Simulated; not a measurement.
Debugging a relaxation of cell and ions of LiBr, space group P6_3mc (the Python package of the program (0.2.0)).

The script, `libr.py`:
```python
from pathlib import Path
import json

import dft as az
from ase import Atoms
from ase.io import write
import numpy as np

SIGMA = 0.02
ECUT = 450
MESH = (5, 5, 3)

def edges_and_angles(cell):
    cell = np.asarray(cell)
    a, b, c = np.linalg.norm(cell, axis=1)
    cosines = cell[1] @ cell[2] / (b * c), cell[0] @ cell[2] / (a * c), cell[0] @ cell[1] / (a * b)
    return (a, b, c, *np.degrees(np.arccos(cosines)))

atoms = Atoms(
    ["Li", "Li", "Br", "Br"],
    scaled_positions=[
        (2 / 3, 1 / 3, 0.87687524),
        (1 / 3, 2 / 3, 0.37687524),
        (2 / 3, 1 / 3, 0.49812276),
        (1 / 3, 2 / 3, 0.99812276),
    ],
    cell=[
        (4.13987098, 0.0, 0.0),
        (-2.06993549, 3.58523344, 0.0),
        (0.0, 0.0, 6.69329149),
    ],
    pbc=True,
)
cell = az.Crystal.from_ase(atoms)

calc = (
    cell.calculation()
    .occupations(az.OccupationsMethod.COLD, width=SIGMA)
    .basis(ECUT)
    .functional(az.Functional.PBE)
    .kpoints(mesh=MESH)
    .relax(max_steps=30, fix_cell=["abc"], cell=True)
    .density()
    .potential()
    .output_files(volumetric_format=["xsf", "npy"])
)
res = calc.run(threads=1, events_out="stream.ndjson")
with open("stream.ndjson") as stream:
    events = [json.loads(line) for line in stream]
steps = [e["data"] for e in events if e["event"] == "relax_step"]
r = res.report
for s in steps:
    flag = "" if s["accepted"] else "  (rejected)"
    print("step %2d  E = %.5f eV  Fmax = %.4f eV/A%s" % (s["step"], s["lagrangian_ev"], s["allowed_force_max_ev_ang"], flag))

first, last = steps[0], steps[-1]
symbols = [site.symbol for site in res.lattice.sites]
print(f"energy gained {first['lagrangian_ev'] - last['lagrangian_ev']:.4f} eV in {len(steps) - 1} steps")
for label, vectors in (("before", first["cell_ang"]), ("after", res.lattice.cell_ang)):
    print(label, "a b c (A) {:.4f} {:.4f} {:.4f}  angles {:.2f} {:.2f} {:.2f}".format(*edges_and_angles(vectors)), f" V = {abs(np.linalg.det(vectors)):.3f} A^3")
print("final stress xx yy zz (GPa, compression positive):", np.round(np.diag(r["stress_gpa"]), 3) + 0.0)

print("relaxed fractional positions")
for site in res.lattice.sites:
    print(f"  {site.symbol:2s}", " ".join(f"{v % 1:8.5f}" for v in np.round(site.position_frac, 5)))

relaxed = Atoms(symbols, positions=[site.position_ang for site in res.lattice.sites], cell=res.lattice.cell_ang, pbc=True)
write("relaxed.cif", relaxed, format="cif")

energy = r["free_energy_ev"]
print("LiBr: {:.6f} eV = {:.6f} Ry = {:.6f} Ha".format(energy, energy / 13.605693, energy / 27.211386))
print("Fermi level {:.4f} eV, {} k-points, {} symmetry operations".format(r["fermi_energy_ev"], r["n_kpoints"], r["n_symmetry_ops"]))

folder = Path(res.write_results("volumes"))
print(sorted(path.name for path in folder.iterdir()))
head = (folder / "rho.xsf").read_text().split("BEGIN_BLOCK")[0]
print(head)
```

```console
$ python libr.py
Traceback (most recent call last):
  File "libr.py", line 42, in <module>
    .relax(max_steps=30, fix_cell=["abc"], cell=True)
     ~~~~~^^^^^^^^^^^^^^^^^^^^^^^^^^^^^^^^^^^^^^^^^^^
  ...
dft.errors.InputError: .relax(fix_cell[0]='abc'): not one of a, b, c, alpha, beta, gamma, b/a, c/a, c/b, volume, angles, shape  [relax.cell.fix[]]
```
(Library frames cut from the traceback.)

Why does it end like this?

The fault: unknown cell word. The change:

```diff
--- before
+++ after
@@ -41,3 +41,3 @@
     .kpoints(mesh=MESH)
-    .relax(max_steps=30, fix_cell=["abc"], cell=True)
+    .relax(max_steps=30, cell=True)
     .density()
```

With that change:

```console
$ python libr.py
step  1  E = -5982.02833 eV  Fmax = 0.0036 eV/A
step  2  E = -5982.03453 eV  Fmax = 0.0011 eV/A
step  3  E = -5982.03503 eV  Fmax = 0.0003 eV/A
step  4  E = -5982.03523 eV  Fmax = 0.0003 eV/A
energy gained 0.0069 eV in 3 steps
before a b c (A) 4.1399 4.1399 6.6933  angles 90.00 90.00 120.00  V = 99.345 A^3
after a b c (A) 4.1895 4.1895 6.7499  angles 90.00 90.00 120.00  V = 102.599 A^3
final stress xx yy zz (GPa, compression positive): [ 0.018  0.018 -0.012]
relaxed fractional positions
  Li  0.66667  0.33333  0.87708
  Li  0.33333  0.66667  0.37708
  Br  0.66667  0.33333  0.49792
  Br  0.33333  0.66667  0.99792
LiBr: -5982.035230 eV = -439.671484 Ry = -219.835742 Ha
Fermi level 2.5257 eV, 10 k-points, 12 symmetry operations
['fields.json', 'rho.npy', 'rho.xsf', 'rho_z.tsv', 'v_es.npy', 'v_es.xsf', 'v_tot.npy', 'v_tot.xsf', 'v_z.tsv']
CRYSTAL
PRIMVEC
    4.189468    0.000000    0.000000
   -2.094734    3.628185    0.000000
    0.000000    0.000000    6.749855
PRIMCOORD
    4    1
    3    2.094734    1.209395    5.920141
    3    0.000000    2.418790    2.545213
   35    2.094734    1.209395    3.360896
   35   -0.000000    2.418790    6.735824
```

`relaxed.cif`, as written:
```cif
data_image0
_chemical_formula_structural       Li2Br2
_chemical_formula_sum              "Li2 Br2"
_cell_length_a       4.189467604441175
_cell_length_b       4.189467604441175
_cell_length_c       6.749855026456358
_cell_angle_alpha    90.0
_cell_angle_beta     90.0
_cell_angle_gamma    120.00000000000001

_space_group_name_H-M_alt    "P 1"
_space_group_IT_number       1

loop_
  _space_group_symop_operation_xyz
  'x, y, z'

loop_
  _atom_site_type_symbol
  _atom_site_label
  _atom_site_symmetry_multiplicity
  _atom_site_fract_x
  _atom_site_fract_y
  _atom_site_fract_z
  _atom_site_occupancy
  Li  Li1       1.0  0.6666666666666665  0.3333333333333333  0.8770767379831216  1.0000
  Li  Li2       1.0  0.3333333333333333  0.6666666666666666  0.3770767379831218  1.0000
  Br  Br1       1.0  0.6666666666666665  0.3333333333333333  0.49792126201687814  1.0000
  Br  Br2       1.0  0.3333333333333333  0.6666666666666666  0.9979212620168783  1.0000
```

Notes:
- Absolute energies stand on the zero of these potentials, so only differences at equal settings mean something. A total without «per atom» is that of the cell as typed.
- The zero of the levels is a convention of the potentials, so an absolute Fermi energy is no work function.
- Energies along a relaxation are free energies. Rows at an unchanged volume are solved on a plane-wave basis chosen afresh for that cell, so the energy jumps there and such rows are no steps of the walk.
- In a crystal with a gap the Fermi level's place inside it depends on smearing and mesh.
- The fields are valence quantities on the plane-wave grid; their values near the nuclei depend on the potentials.
- This cell is a computed structure, which may not be the phase found in nature.
- Run time: 7.8 s on 1 thread of Arm Neoverse V2 (shared host), peak memory 0.44 GiB.

(Lines on the test bed's own set-up are left out of the output.)
